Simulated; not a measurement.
TiMo: the effect of functional

Crystal: TiMo.

```
Mo Ti
1.0
     1.59357   -2.36042    0.00000
     1.59357    2.36042    0.00000
     0.00000    0.00000    4.25072
Mo Ti
1 1
Direct
  0.00000 0.00000 0.00000
  0.50000 0.50000 0.50000
```

The cell comes from a database or a generator and needn't be the stable form of this composition.

Alike in all runs:

```yaml
Program: an electronic-structure code
Task: band structure
Potentials_or_basis: built-in PAW
k_mesh: 6 × 6 × 4
Occupations: fermi-dirac, width 0.05 eV
Spin: no spin polarisation
```

```tsv
functional	cutoff	pressure (GPa)
LDA	420 eV (not typed: the program's choice for these potentials)	?
PBEsol	420 eV (not typed: the program's choice for these potentials)	-6.5
r2SCAN	500 eV (not typed: the program's choice for these potentials)	-1.9
```

Task: What does the run with functional LDA give?

Result: Pressure -11.4 GPa.

Caveats: all runs use coarse meshes; the PAW data sets come from PBE, with cores solved anew for the run's functional, which leaves a small shift of forces and pressure.

Wall-clock times with 2 atoms in the input: PBEsol band structure, 1.8 s; LDA band structure, 2.3 s; r2SCAN band structure, 3.4 s. They ran on 2 threads of Arm Neoverse V2. The times give a sense of scale, and aren't a controlled comparison. The hosts were shared, and the program was a development build.
